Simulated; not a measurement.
# Y: the effect of target pressure

Crystal: Y.

```
Y
1.0
     3.64740    0.00000    0.00000
    -1.82370    3.15874    0.00000
     0.00000    0.00000    5.73060
Y
2
Cartesian
  1.8237 1.0529 4.2980
  0.0000 2.1058 1.4326
```

Alike in all runs:

```yaml
Program: an electronic-structure code
Task: relaxation of cell and atoms
Functional: PBEsol
Potentials_or_basis: all-electron LAPW, scalar-relativistic
Basis_error_allowed: 0.001 eV/atom
k_mesh: 8 × 8 × 5
Occupations: fermi-dirac, width 0.05 eV
Spin: no spin polarisation
```

Each run relaxes the cell or the atoms first.

| target pressure | relaxed volume (Å³/atom) |
| --- | --- |
| 0 GPa | 31.33 |
| 5 GPa | 28.18 |
| 10 GPa | ? |
| 20 GPa | 23.05 |
| 30 GPa | 21.04 |

**Question.** What does the run with target pressure 10 GPa give?

**Answer.** Relaxed volume 26.02 Å³/atom.

Worked out: In Murnaghan's law V^(-B') rises as a straight line in P. The other rows fit best with B' = 2.8, V0 = 31.31 Å³/atom and B0 = 41 GPa, which gives 26.01 Å³/atom at 10 GPa, against the run's 26.02.

Caveats: the volume moved by over 15 % (some runs).

Cost: 5 timed runs behind this (PBEsol cell relaxation; inputs of 2 atoms) needed 52 s to 2.2 min of wall time each (median 89 s), on one thread of Intel Xeon at 2.5 GHz (Skylake/Cascade Lake). The hosts were shared with other jobs. The program was a development build.
